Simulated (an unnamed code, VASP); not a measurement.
# LiF (V_K centre (self-trapped hole) in LiF): VASP beside the unnamed code

Aim: how closely do two programs agree when they are given the same cell, functional and k mesh? Of the first pair: The structure shown is the start of the unnamed-code relaxation below; VASP solves that cell, so the two are compared at the walk's first step.

Main program and level: unnamed code; plane waves, with VASP 6.6.1 beside it; HSE06.

In doubt: the hybrid run may have settled on a false gap or state (step 2), so the values of those runs are not to be relied on.

## Step 1: Set-up

The cell holds 32 atoms: 16 Li and 16 F. Cell: a = 7.044 Å, b = 7.044 Å, c = 7.044 Å, α = 109.5°, β = 109.5°, γ = 109.5°. It derives from LiF (LiF (Fm-3m)). Nearest the centre at fractional (0.250, 0.375, 0.375): F27 at 0.98 Å, F18 at 0.99 Å, Li6 at 1.45 Å, Li7 at 1.45 Å, F24 at 2.48 Å, Li12 at 2.49 Å, Li1 at 2.49 Å, F22 at 2.49 Å. The cell carries charge +1.

## Step 2: unnamed code: relaxation, HSE06

The unnamed code runs on its default PAW (the set named soft_2) files.

The two programs are compared at the cell with which this relaxation starts, whose forces are those of its first step.

Contents of input.yaml:

```yaml
relax:
  f_tol: 0.01
  max_steps: 80
  random_displacement: { amplitude: 0.02, seed: 722 }
crystal:
  lattice:
    - [-4.06712875, 4.06712875, 4.06712875]
    - [4.06712875, -4.06712875, 4.06712875]
    - [4.06712875, 4.06712875, -4.06712875]
  atoms:
    - { symbol: Li, position: [0.0, 0.0, 0.0] }
    - { symbol: Li, position: [0.0, 0.25, 0.75] }
    - { symbol: Li, position: [0.0, 0.5, 0.5] }
    - { symbol: Li, position: [0.0, 0.75, 0.25] }
    - { symbol: Li, position: [0.25, 0.0, 0.75] }
    - { symbol: Li, position: [0.25, 0.25, 0.5] }
    - { symbol: Li, position: [0.25, 0.5, 0.25] }
    - { symbol: Li, position: [0.25, 0.75, 0.0] }
    - { symbol: Li, position: [0.5, 0.0, 0.5] }
    - { symbol: Li, position: [0.5, 0.25, 0.25] }
    - { symbol: Li, position: [0.5, 0.5, 0.0] }
    - { symbol: Li, position: [0.5, 0.75, 0.75] }
    - { symbol: Li, position: [0.75, 0.0, 0.25] }
    - { symbol: Li, position: [0.75, 0.25, 0.0] }
    - { symbol: Li, position: [0.75, 0.5, 0.75] }
    - { symbol: Li, position: [0.75, 0.75, 0.5] }
    - { symbol: F, position: [0.0, 0.0, 0.5] }
    - { symbol: F, position: [0.078089488, 0.289044744, 0.289044744] }
    - { symbol: F, position: [0.0, 0.5, 0.0] }
    - { symbol: F, position: [0.0, 0.75, 0.75] }
    - { symbol: F, position: [0.25, 0.0, 0.25] }
    - { symbol: F, position: [0.25, 0.25, 0.0] }
    - { symbol: F, position: [0.25, 0.5, 0.75] }
    - { symbol: F, position: [0.25, 0.75, 0.5] }
    - { symbol: F, position: [0.5, 0.0, 0.0] }
    - { symbol: F, position: [0.5, 0.25, 0.75] }
    - { symbol: F, position: [0.421910512, 0.460955256, 0.460955256] }
    - { symbol: F, position: [0.5, 0.75, 0.25] }
    - { symbol: F, position: [0.75, 0.0, 0.75] }
    - { symbol: F, position: [0.75, 0.25, 0.5] }
    - { symbol: F, position: [0.75, 0.5, 0.25] }
    - { symbol: F, position: [0.75, 0.75, 0.0] }
total_charge: 1
basis:
  ecutwfc: 420
  xc_grid: 2
hamiltonian:
  xc: hse06
kpoints:
  mp_grid: { grid: [1, 1, 1] }
magnetization:
  spin_polarized: true
  initial_magnetization: 1
  spin_locking: { lock_magnetization: hard }
scf:
  occupations: { method: fermi_dirac, width: 0.01 }
  max_iter: 120
output:
  forces: true
checkpoint:
  write: "../relax.run"
  compress: false
  write_wavefunctions: true
  write_every: 100000
```

On the command line:

```bash
dft run input.yaml --threads 2 --pin off --max-ram 3768MiB --backend cpu --events-out ev --progress --plain --runs-dir out
```

Numbers of over 12 decimals in the logs are rounded to 6 here.

Output:

```text
exact exchange: scf.exx.singularity resolves to wigner_seitz, which cuts the screened interaction at the faces of the exchange supercell's Wigner-Seitz cell, so that each pair interacts once, at the shortest of its separations (the periodic images that this leaves out come, for a point-like exchange hole, to about 0.205 eV on a filled level). The cut falls within the interaction's reach, and what an exchange supercel [...]
Engine: dft, x86_64-unknown-linux-gnu
Pseudopotentials: kind: paw
Pseudopotential: Li, paw, valence charge 3, recommended cutoff 420 eV (normal), Li.paw
Pseudopotential: F, paw, valence charge 7, recommended cutoff 420 eV (normal), F.paw
Functional definition: HSE06
  parameter a = 0.25
  parameter omega = 0.11/bohr
  exchange = pbe_x - a*pbe_x_sr(omega) + a*exact_x_sr(omega)
  correlation = pbe_c
Crystal: 32 atoms, lattice volume = 269.106 Å³
Basis set: ecut = 420 eV, 5281 PW (Γ), exchange–correlation on 96×96×96 points (8 copies of the dense FFT grid, shifted against one another)
Bands: 112, of which v1, the nominal top of the filled ones, is band 80 counted from 1 (79 counted from 0)
Symmetry: 1 space group operations
k-points: 1
Non-local potential: Li, projectors of the file, l = 0: 3, l = 1: 2, l = 2: 1
Non-local potential: F, projectors of the file, l = 0: 2, l = 1: 2, l = 2: 1
PAW form: soft (Blöchl's): semilocal exchange-correlation on the pseudo side does not see the compensation charge
PAW frozen core: F, regenerated for the run's functional, and the local potential with it (the file was generated under x = pbe(κ = 0.804, μ = 0.219515), c = pbe(β = 0.066725))
PAW one-centre angular grid: Li, 110 points (default); XC on 96 Gauss nodes
PAW one-centre angular grid: F, 110 points (default); XC on 64 Gauss nodes
Initial density: superposition of atomic densities (chi_scale 0.1, normalization cell, long waves kept (reshape's long-wave potential 0.11 eV rms))
Starting moments: Σ|m| = 1 μB on 32 of 32 sites
Initial wavefunctions: pseudopotential atomic-orbital guess
Functional: x = pbe(κ = 0.804, μ = 0.219515), c = pbe(β = 0.066725), warm-up for x = pbe(κ = 0.804, μ = 0.219515) + 0.25 (exact − pbe) at short range (hse, ω = 0.207870 Å⁻¹), c = pbe(β = 0.066725); HSE06 as pw.x's `hse` composes it (authors' and Libxc's form: `xc: wpbeh`)
iter 1 solved again at ethr=4.90e-3 eV; its pass at ethr=1.00e-1 eV (dr2=7.79e0 eV) is discarded
SCF iter   1: F=—  HF=-16258.276902 eV  |F-HF|=—  |Δ(HF+E_count)|=         —  Δρ=4.87e-2 (↑2.67e-2 ↓4.87e-2)  dr2=7.87e0  dr2_m=1.01e0  M=1.000 μB ∫|m|=1.038 μB  β_m=0.30  ethr=4.90e-3  ⟨swp⟩=3.0  Hψ=1154  notcnv=0
preconditioner: auto → none  [insulator: Δε(μ)=1.020 eV  Ē_g=18.976 eV  σ=0.010 eV  W_gap=1.00  n_scr=78 (ndim 8)  ℏωp=25.5 eV  f_vac=0.000  D(μ)=0.00/eV (n_scr^D=0)]
SCF iter   2: F=—  HF=-16258.347171 eV  |F-HF|=—  |Δ(HF+E_count)|=   7.03e-2  Δρ=3.64e-2 (↑2.24e-2 ↓3.64e-2)  dr2=6.13e0  dr2_m=2.54e-1  M=1.000 μB ∫|m|=1.043 μB  β_m=0.30  ethr=4.90e-3  ⟨swp⟩=5.0  Hψ=513  notcnv=0  defer=4
SCF iter   3: F=—  HF=-16258.368989 eV  |F-HF|=—  |Δ(HF+E_count)|=   2.18e-2  Δρ=3.58e-2 (↑1.45e-2 ↓3.58e-2)  dr2=3.94e0  dr2_m=6.39e-1  M=1.000 μB ∫|m|=1.060 μB  β_m=0.17  ethr=3.85e-3  ⟨swp⟩=4.5  Hψ=488  notcnv=0  defer=3
SCF iter   4: F=—  HF=-16257.976289 eV  |F-HF|=—  |Δ(HF+E_count)|=   3.93e-1  Δρ=2.06e-2 (↑7.69e-3 ↓2.06e-2)  dr2=1.06e0  dr2_m=2.69e-1  M=1.000 μB ∫|m|=1.058 μB  β_m=0.36  ethr=2.48e-3  ⟨swp⟩=8.5  Hψ=470  notcnv=0  defer=1
SCF iter   5: F=—  HF=-16258.315467 eV  |F-HF|=—  |Δ(HF+E_count)|=   3.39e-1  Δρ=3.09e-2 (↑3.26e-3 ↓3.09e-2)  dr2=3.07e0  dr2_m=5.03e-1  M=1.000 μB ∫|m|=1.113 μB  β_m=0.30  ethr=6.70e-4  ⟨swp⟩=7.0  Hψ=572  notcnv=0  defer=2  recentre
SCF iter   6: F=—  HF=-16258.011192 eV  |F-HF|=—  |Δ(HF+E_count)|=   3.04e-1  Δρ=8.72e-3 (↑2.92e-3 ↓8.72e-3)  dr2=1.56e-1  dr2_m=5.18e-2  M=1.000 μB ∫|m|=1.060 μB  β_m=0.31  ethr=6.70e-4  ⟨swp⟩=4.5  Hψ=480  notcnv=0  defer=2
[...]
Free energy (F): -16257.358600 eV
Frozen-core exchange: fock
Harris-Foulkes:  -16257.358600 eV  (|F-HF|=5.82e-10)
Internal energy: -16257.358600 eV  (E = F + TS)
E sigma→0 (E₀):  -16257.358600 eV
Fermi energy:    0.364394 (↑ 4.540106, ↓ 0.362461) eV
--- Per-component energies (eV) ---
  E_band       = -2322.455604
  E_kinetic    = 3700.253661
  E_local      = -10515.427216  (includes V_loc(G=0)·N_el)
  E_nonlocal   = 623.055065
  E_hartree    = 3712.259830
  E_xc         = -1170.830246
  E_vxc        = -1488.757439  (∫ρ·V_xc dr)
  E_exx        = -610.959578  (= α·E_x^exact, valence–valence)
  E_paw        = -3227.268245  (= ΣΔE_a)
  E_vpaw       = -844.214004  (= ΣTr[D̂ρ^β])
  E_aug_tail   = 0.034197  (compensation charges beyond the density's cutoff)
  E_ewald      = -8767.992901
  E_core_change = -0.483166  (= ΣΔE_core)
  E_smearing   = -0.000000  (= −TS)
  E_closure    = -0.000001  (closes the sum)
  E_deformation_potential = 15.115856  (in the stress; not in F)
  Σ components = -16257.358600   (vs F -16257.358600, Δ=1.82e-12)
--- Forces (eV/Å), atoms counted from 1 ---
  atom   1  Li     0.00373798     0.00278700    -0.00195385
  atom   2  Li     0.00175261    -0.00081823     0.00187094
  atom   3  Li    -0.00170241    -0.00073154    -0.00138451
  atom   4  Li     0.00134495     0.00185657    -0.00119915
  atom   5  Li     0.00072259     0.00258710    -0.00646460
  atom   6  Li     0.00068622    -0.00231810     0.00151383
  atom   7  Li     0.00097114     0.00155702    -0.00160423
  atom   8  Li     0.00075320    -0.00429432     0.00725079
  atom   9  Li     0.00088226     0.00225438    -0.00213777
  atom  10  Li     0.00344780     0.00062252     0.00041637
  atom  11  Li     0.00005607     0.00023358    -0.00194232
  atom  12  Li    -0.00111877     0.00153393     0.00050013
  atom  13  Li    -0.00068564    -0.00050918    -0.00064210
  atom  14  Li     0.00293323    -0.00016204     0.00028752
  atom  15  Li    -0.00050587     0.00008544    -0.00032397
  atom  16  Li     0.00542620    -0.00004799     0.00025490
  atom  17  F     -0.00180499    -0.00016876    -0.00053983
  atom  18  F     -0.00088653     0.00810311     0.00879929
  atom  19  F     -0.00151082    -0.00041304    -0.00337046
  atom  20  F     -0.00063461     0.00328847     0.00372173
  atom  21  F     -0.00174201    -0.00046047    -0.00048084
  atom  22  F     -0.00121315    -0.00131974     0.00146036
  atom  23  F     -0.00001273     0.00150211    -0.00132509
  atom  24  F     -0.00093096    -0.00188940     0.00122018
  atom  25  F     -0.00042948    -0.00277786    -0.00297516
  atom  26  F     -0.00105274     0.00086895     0.00311737
  atom  27  F     -0.00112612    -0.00827463    -0.00791337
  atom  28  F     -0.00063643     0.00030373     0.00079003
  atom  29  F     -0.00395163    -0.00269670    -0.00011019
  atom  30  F     -0.00071628     0.00081345     0.00084074
  atom  31  F     -0.00171055    -0.00115107     0.00112214
  atom  32  F      0.00043229    -0.00023648     0.00099784
  max |Σ_I F_I| component: 7.75e-4 eV/Å
--- Band table (eV) ---
  k-point 0 ↑: bands = [... 76 lower, -0.9605, -0.9494, -0.9454, -0.9252, 10.0029, 12.1585, 12.7750, 13.0946, ... 17 higher]
  k-point 0 ↓: bands = [... 76 lower, -0.9486, -0.9320, -0.9181, 1.6401, 10.0598, 12.4507, 12.8611, 13.1172, ... 17 higher]
  guard bands above this table: 11 of the run's 112 bands. The solve was not asked for them (output.publish_guard_bands: true or output.eigenvalues: true publishes all)
--- Relaxed structure (7 steps of the walk, 7 accepted, 0 SCFs on fresh bases) ---
  F+E_penalty+E_count = -16257.35859998 eV   max|allowed force component| = 8.806e-3 eV/Å
  atoms:
    - { symbol: Li, position: [0.00412653, -0.011249, -0.011206] }
    - { symbol: Li, position: [0.0009561, 0.250078, 0.750517] }
    - { symbol: Li, position: [0.00451915, 0.515215, 0.515568] }
    - { symbol: Li, position: [0.00107241, 0.750281, 0.250529] }
    - { symbol: Li, position: [0.250204, -0.000471429, 0.750625] }
    - { symbol: Li, position: [0.249862, 0.228752, 0.520484] }
    - { symbol: Li, position: [0.249923, 0.520096, 0.229158] }
    - { symbol: Li, position: [0.249629, 0.749895, -0.000333688] }
    - { symbol: Li, position: [0.498752, -0.000867326, 0.499379] }
    - { symbol: Li, position: [0.495432, 0.234259, 0.234637] }
    - { symbol: Li, position: [0.498802, 0.499263, -0.000621756] }
    - { symbol: Li, position: [0.495283, 0.760616, 0.760925] }
    - { symbol: Li, position: [0.730992, -0.018920, 0.249942] }
    - { symbol: Li, position: [0.731048, 0.249368, -0.018731] }
    - { symbol: Li, position: [0.768740, 0.499921, 0.768776] }
    - { symbol: Li, position: [0.768816, 0.767977, 0.499867] }
    - { symbol: F, position: [-0.00379164, 0.000461678, 0.495827] }
    - { symbol: F, position: [0.075407, 0.287651, 0.288015] }
    - { symbol: F, position: [-0.00362579, 0.495642, 0.000868235] }
    - { symbol: F, position: [-0.011439, 0.744088, 0.744465] }
    - { symbol: F, position: [0.249874, -0.010941, 0.243725] }
    - { symbol: F, position: [0.249905, 0.243319, -0.010528] }
    - { symbol: F, position: [0.249820, 0.506284, 0.760925] }
    - { symbol: F, position: [0.249969, 0.760657, 0.506773] }
    - { symbol: F, position: [0.511101, 0.00535864, 0.00576271] }
    - { symbol: F, position: [0.503438, 0.254015, 0.749522] }
    - { symbol: F, position: [0.424281, 0.462065, 0.462485] }
    - { symbol: F, position: [0.503567, 0.749082, 0.254502] }
    - { symbol: F, position: [0.750094, -0.00247305, 0.752979] }
    - { symbol: F, position: [0.749735, 0.252192, 0.497644] }
    - { symbol: F, position: [0.749918, 0.497265, 0.252716] }
    - { symbol: F, position: [0.749807, 0.752132, -0.0024163] }
```

The job ended after 99 s (2 threads of Intel Xeon Platinum 8559C (Emerald Rapids), shared host; peak memory 0.75 GiB).

The column dr2 measures how far the density is from self-consistency, as an energy; F and HF (Harris–Foulkes) agree once it is small.

## Step 3: VASP: single point, HSE06, start cell, pair 1

The same cell, functional, mesh and smearing now go to VASP, with its own data sets.

Lines of VASP's logs that name or quote its potential files are left out.

The run reads the wave functions of an earlier VASP run, which isn't shown here.

Contents of INCAR:

```
SYSTEM = LiF
PREC = Accurate
ENCUT = 650
EDIFF = 1E-06
NELM = 100
ISMEAR = -1
SIGMA = 0.01
LREAL = Auto
ALGO = Normal
LHFCALC = .TRUE.
AEXX = 0.25
GGA = PE
HFSCREEN = 0.208
LASPH = .TRUE.
NELECT = 159
NBANDS = 101
ISPIN = 2
MAGMOM = -0 -0 -0 -0 -0 -0 -0 -0 -0 -0 -0 -0 -0 -0 -0 -0 -0 0.47 -0 0 -0 -0 -0 -0 0 -0 0.47 -0 0.01 0.01 0.01 0.01
PRECFOCK = Fast
LORBIT = 11
LWAVE = .FALSE.
LCHARG = .FALSE.
ISIF = 2
NUPDOWN = 1
```

Contents of POSCAR:

```
LiF
1.0
   -4.0671287502      4.0671287502      4.0671287502
    4.0671287502     -4.0671287502      4.0671287502
    4.0671287502      4.0671287502     -4.0671287502
Li F
16 16
Direct
    0.9993255684      0.0019763328      0.9987020327
    0.9970136180      0.2470006635      0.7476904929
    0.9991335411      0.4987698016      0.5019459981
    0.0027395248      0.7530606204      0.2526515788
    0.2499373790      0.9977518538      0.7473090199
    0.2480521424      0.2465323971      0.4981332346
    0.2512450583      0.5004531759      0.2479199853
    0.2525050381      0.7491892161      0.0002602573
    0.4979051868      0.9999209516      0.4972013733
    0.4996730187      0.2469990654      0.2479782574
    0.5000310108      0.5012037054      0.0030201896
    0.4968700585      0.7489220743      0.7497456283
    0.7516244721      0.0033342933      0.2524575845
    0.7525401058      0.2494362884      0.0015362189
    0.7502681099      0.4972597683      0.7499938378
    0.7512969684      0.7502871651      0.4979158823
    0.9991297300      0.0023726812      0.4997607956
    0.0781295650      0.2920733699      0.2899507423
    0.0024989374      0.5015878831      0.9994140830
    0.9974212766      0.7504023569      0.7503153176
    0.2516308341      0.9992822947      0.2482554800
    0.2470029993      0.2469988195      0.9982565096
    0.2478520012      0.4981728203      0.7507915750
    0.2469012076      0.7474186795      0.4989507647
    0.5007907605      0.0032333621      0.0020375554
    0.5014021255      0.2513966394      0.7534468880
    0.4200881273      0.4585250713      0.4614860053
    0.5012359149      0.7478076517      0.2498300552
    0.7529339955      0.0022159367      0.7530668902
    0.7466857300      0.2490699366      0.4991025917
    0.7509613508      0.5003195436      0.2531511942
    0.7513937197      0.7480366831      0.0004997383
```

Contents of KPOINTS:

```
Automatic mesh
0
Gamma
1 1 1
0 0 0
```

Potentials, in the order of the species: Li_sv and F (PBE family, release 64).

On the command line:

```bash
export OMP_NUM_THREADS=3
mpirun -np 1 vasp_gam
```

Output:

```text
[banner, memory and clock lines left out]
running    1 mpi-ranks, on    1 nodes
[...]
Offloading initialized ...    1 GPUs detected
[...]
LDA part: xc-table for (Slater+PW92), standard interpolation
 found WAVECAR, reading the header
 POSCAR, INCAR and KPOINTS ok, starting setup
[...]
reading WAVECAR
 the WAVECAR file was read successfully
 initial charge from wavefunction
 entering main loop
       N       E                     dE             d eps       ncg     rms          rms(c)
DAV:   1    -0.177807259057E+03   -0.17781E+03   -0.42525E+00   424   0.843E+00    0.638E+00
DAV:   2    -0.178718811806E+03   -0.91155E+00   -0.14658E+00   480   0.683E+00    0.847E+00
DAV:   3    -0.179614565679E+03   -0.89575E+00   -0.20920E+00   488   0.917E+00    0.287E+00
DAV:   4    -0.179555009327E+03    0.59556E-01   -0.11507E+00   472   0.429E+00    0.190E+00
[...]
DAV:  13    -0.179501554981E+03   -0.85170E-05   -0.53449E-05   464   0.230E-02    0.237E-02
DAV:  14    -0.179501556711E+03   -0.17301E-05   -0.17583E-05   416   0.147E-02    0.156E-02
DAV:  15    -0.179501556550E+03    0.16121E-06   -0.52863E-06   384   0.940E-03
   1 F= -.17950156E+03 E0= -.17950156E+03  d E =0.000000E+00  mag=     1.0009
```

From OUTCAR (step 3):

```text
  Total      -11.0129539     -9.6119233     -9.2104919     -0.0471164     -2.7435302     -0.0241101
  in kB      -65.5678056    -57.2264922    -54.8364908     -0.2805166    -16.3341513     -0.1435440
  external PRESSURE =     -59.2102629 kB  Pullay stress =       0.0000000 kB

 POSITION                                       TOTAL-FORCE (eV/Angst)
 -----------------------------------------------------------------------------------
      0.00550      8.11820      0.01057        -0.761822      0.226937      0.159663
     -0.00945      6.09135      2.01861         0.051299      0.166424      0.144239
      0.00644      4.07652      4.05069         0.703156      0.157694      0.213582
      4.07922     -2.02409      2.04637        -0.098274      0.035400      0.056350
      6.08086     -0.00206      2.03511         0.112603     -0.043444      0.047382
      2.01979      2.03215     -0.01443         0.033006      1.657212     -1.673452
      2.02188     -0.00524      2.04893        -0.026159     -1.618211      1.595546
      2.02114     -2.01902      4.07296         0.036776     -0.020779     -0.118443
      4.06394     -0.01958      4.06967         0.022569     -0.036238     -0.113058
     -0.01910      2.03622      2.02825        -0.633767     -0.236275     -0.176357
      0.01705      0.00751      4.05987        -0.104070     -0.105017     -0.090621
      4.07444      2.02418      2.01748         0.634165     -0.124218     -0.156870
     -2.01661      4.07017      2.04374        -0.069635      0.111179     -0.934322
     -2.03994      2.05244      4.06892         0.043549     -0.979064      0.156718
[...]
-----------------------------------------------------------------------------------
    total drift:                                0.005029     -0.000770     -0.000234

  FREE ENERGIE OF THE ION-ELECTRON SYSTEM (eV)
  ---------------------------------------------------
  free  energy   TOTEN  =      -179.5015565499 eV

  energy  without entropy=     -179.5015565499  energy(sigma->0) =     -179.50155655

 magnetization (x)
# of ion       s       p       d       tot
------------------------------------------
    1       -0.000  -0.000   0.000  -0.000
    2       -0.000  -0.000   0.000  -0.000
    3       -0.000  -0.000   0.000  -0.000
    4       -0.000  -0.000   0.000  -0.000
    5       -0.000  -0.000   0.000  -0.000
    6       -0.001  -0.002   0.000  -0.003
    7       -0.001  -0.002   0.000  -0.003
    8       -0.000  -0.000   0.000  -0.000
    9       -0.000  -0.000   0.000  -0.000
   10       -0.000  -0.000   0.000  -0.000
   11       -0.000  -0.000   0.000  -0.000
   12       -0.000  -0.000   0.000  -0.000
   13       -0.000  -0.000   0.000  -0.000
[...]
--------------------------------------------------
tot          0.009   0.934   0.000   0.943

[... 3 further parts left out ...]
[key lines of the parts left out:]
E-fermi :  -2.2590
```

The run ends at a pressure of -5.92 GPa, with forces up to 2.4 eV/Å.

## Step 4: Differences

Known differences besides the potentials themselves: exact exchange at q = 0 is treated differently, which shows on coarse meshes; VASP keeps PBE cores, the unnamed code makes them for the functional; the cutoff is 420 eV in the unnamed code and 650 eV in VASP (PREC = Accurate, projectors in real space); VASP takes a coarser grid for exact exchange (PRECFOCK = Fast). Total energies have different zeros and are not compared.

Forces on 7 of the 32 atoms, those with the largest forces and the largest differences (eV/Å; atoms numbered as in POSCAR):

| atom | unnamed code x, y, z | VASP x, y, z |
| --- | --- | --- |
| Li6 | 0.031, 1.633, -1.648 | 0.033, 1.657, -1.673 |
| Li7 | -0.028, -1.597, 1.576 | -0.026, -1.618, 1.596 |
| Li13 | -0.068, 0.110, -0.949 | -0.070, 0.111, -0.934 |
| Li14 | 0.042, -0.995, 0.153 | 0.044, -0.979, 0.157 |
| Li15 | 0.088, 0.934, -0.080 | 0.088, 0.918, -0.082 |
| F18 | -0.046, -0.836, -0.949 | -0.045, -0.916, -1.028 |
| F27 | 0.033, 0.793, 0.978 | 0.031, 0.871, 1.060 |

The forces differ by 18 meV/Å r.m.s., which is 3.7 % of the r.m.s. force of 0.483 eV/Å (both taken over all components). Moments aren't recorded for both runs of this pair, so they may hold unlike magnetic states. The cell carries a charge of +1 e against a uniform background, so its pressure also hangs on how the neutralising background is counted, and in a defect's cell a gap may be the spacing between its levels.

## Step 5: unnamed code: relaxation, HSE06

This run makes the geometry at which the two programs are then compared.

The structure compared here is the end of the unnamed-code relaxation.

This is the run of step 2 again, met here at its other cell.

(Part 1 of 2 ends here.)

[Lines on the potential files, build, host, timing and source positions are cut from VASP's logs without a mark.]

[Logs are printed without paths, hosts, clocks, repeated set-up lines and the standing remarks that a program may print on its own settings, such as how far it seeks lower states.]

[Hosts, paths, dates, database ids (printed as entryN), source tags and the programs' standing remarks are cut or masked in the printed files.]

[VASP runs that did not converge can be left out without a line of their own.]
